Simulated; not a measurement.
The system is TaC.

```xyz
2
Lattice="0.0000 2.2230 2.2230 2.2230 0.0000 2.2230 2.2230 2.2230 0.0000" Properties=species:S:1:pos:R:3 pbc="T T T"
Ta    0.0000    0.0000    0.0000
C     2.2230    2.2230    2.2230
```

- Program: an electronic-structure code
- Task: relaxation of cell and atoms
- Functional: BLYP
- Dispersion: D4
- Potentials or basis: built-in PAW
- Cutoff: 420 eV (not typed: the program's choice for these potentials)
- k mesh: 10 × 10 × 10
- Occupations: fermi-dirac, width 0.05 eV
- Spin: no spin polarisation

At the start: volume 10.99 Å³/atom.

Task: Where does the relaxation end?

Result: It ends after 7 steps and the volume is 11.27 Å³/atom (+2.6 %); space group Fm-3m (No. 225, to 0.05 Å).

The path:
```csv
step,energy change (eV),largest force (eV/Å),volume (Å³)
1,0.0000,0.0000,21.97
2,-0.0086,0.0000,22.84
3,-0.0133,0.0000,22.54
4,-0.0133,0.0000,22.53
5,-0.0147,0.0000,22.53
6,-0.0146,0.0000,22.54
7,-0.0146,0.0000,22.54
```

Final structure:
```
Ta C
1.0
     0.00000    2.24192    2.24192
     2.24192    0.00000    2.24192
     2.24192    2.24192    0.00000
Ta C
1 1
Direct
  0.00000 0.00000 0.00000
  0.50000 0.50000 0.50000
```

Caveat: the plane-wave basis is chosen anew once the cell has moved, so the energies of steps on either side of that aren't comparable; the pressure holds a Pulay correction of +0.3 GPa for the finite cutoff; the PAW data sets come from PBE, with cores solved anew for the run's functional, which leaves a small shift of forces and pressure.

Cost: the BLYP+D4 cell relaxation behind this (2 atoms in its input) took 4.5 s of wall time on 2 threads of Arm Neoverse V2, with a peak memory of 0.29 GiB. The command was `dft run input.yaml --threads 2 --pin off --max-ram 5120MiB --backend cpu --events-out ev --progress --plain --runs-dir out`. The host was shared, and the program was a development build.
